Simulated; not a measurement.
## ZrMo2O8: ¹⁷O NMR of the central transition

Cell: a Materials Project structure (computed, not necessarily an observed phase), taken as it stands.

```
CELL_PARAMETERS angstrom
5.81726 -4.03796 0.00000
5.81726 4.03796 0.00000
-4.08448 0.00000 6.42693
ATOMIC_POSITIONS crystal
Zr 0.02100 0.97899 0.25000
Zr 0.97899 0.02100 0.75000
Mo 0.50526 0.06347 0.24070
Mo 0.93653 0.49474 0.25930
Mo 0.49474 0.93653 0.75930
Mo 0.06347 0.50526 0.74070
O 0.33310 0.40920 0.83215
O 0.34789 0.94947 0.28882
O 0.20733 0.97806 0.57805
O 0.94947 0.34789 0.78882
O 0.68320 0.00940 0.06238
O 0.97806 0.20733 0.07805
O 0.59080 0.66690 0.66785
O 0.99060 0.31679 0.43762
O 0.02194 0.79267 0.92195
O 0.00940 0.68320 0.56238
O 0.65211 0.05053 0.71118
O 0.79267 0.02194 0.42195
O 0.05053 0.65211 0.21118
O 0.40920 0.33310 0.33215
O 0.31679 0.99060 0.93762
O 0.66690 0.59080 0.16786
```

Atoms are numbered from 1 in the order listed; like atoms form one site, named after its first atom.

All values are calculated (DFT, PBE, plane waves and PAW, scalar-relativistic, 420 eV cutoff, Γ-centred 4×4×3 k-points, Fermi–Dirac smearing 0.02 eV), not measured.

¹⁷O has I = 5/2 and Q = -25.58 mb (Pyykkö 2018); at 21.1 T its Larmor frequency is ν₀ = 121.8 MHz. Only the quadrupole interaction is simulated: positions count from each site's isotropic chemical shift, and J coupling is left out, as are shift anisotropy and dipolar coupling, which fast spinning averages.

Task: Simulate the second-order pattern (fast magic-angle spinning, Gaussian broadening 0.03 kHz) of site O8 (1 Mo at 1.81 Å, 1 Zr at 2.15 Å, angle 140°).

Result: The calculation gives C_Q = 2.73 MHz and η = 0.17, so ν_Q = 0.409 MHz and the centre of gravity lies at -3.03 ppm (-0.370 kHz).

(offset (kHz), height): (-0.9553, 0), (-0.9157, 4), (-0.8761, 7), (-0.8365, 8), (-0.7969, 8), (-0.7573, 8), (-0.7177, 9), (-0.6780, 9), (-0.6384, 15), (-0.5988, 49), (-0.5592, 81), (-0.5196, 83), (-0.4800, 62), (-0.4404, 56), (-0.4008, 54), (-0.3612, 54), (-0.3216, 55), (-0.2820, 59), (-0.2424, 68), (-0.2028, 92), (-0.1632, 100), (-0.1236, 71), (-0.0840, 24), (-0.0444, 0)

At this cell the PBE pressure is -5 GPa, so with PBE the cell would shrink if it were relaxed. The entry's cell may itself be off. The largest force is 1.1 eV/Å, so the atoms aren't at the calculated equilibrium and relaxing them would move these values. Without spin–orbit coupling (the program notes it for Mo and Zr) the gradients can shift by some per cent, and by up to a factor of two, as the program warns.

Timing: the run behind this (22 atoms in its input) took 45 s of wall time on one thread of Intel Xeon Platinum 8488C (Sapphire Rapids). Command: `dft run input.yaml --threads 1 --pin off --max-ram 2560MiB --backend cpu --events-out ev --progress --plain --runs-dir out`. The host was shared, and the program was a development build.
